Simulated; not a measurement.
Input and command of a plane-wave DFT calculation:

```yaml
crystal:
  lattice:
    - [3.88291, 0.0, 0.0]
    - [0.0, 3.88291, 0.0]
    - [0.0, 0.0, 3.88291]
  atoms:
    - { symbol: Sr, position: [0.5, 0.5, 0.5] }
    - { symbol: Cd, position: [0.0, 0.0, 0.0] }
basis:
  ecutwfc: 420
kpoints:
  mp_grid: { grid: [12, 12, 12] }
hamiltonian:
  xc: pbesol
scf:
  occupations: { method: gaussian, width: 0.15 }
output:
  forces: true
  stress: true
  eigenvalues: true
```

```bash
dft run input.yaml --threads 1 --pin off --max-ram 2560MiB --backend cpu --events-out ev --progress --plain --runs-dir out
```

Processor: Arm Neoverse V1, 1 thread, on a host shared with other jobs.

Q: Estimate time, memory and problem size.

A: About 5 s on 1 thread of Arm Neoverse V1 (shared host), peak memory 0.35 GiB. It solves 19 bands at 84 k points (the mesh reduced by symmetry) with about 1189 plane waves, in 6 SCF iterations.
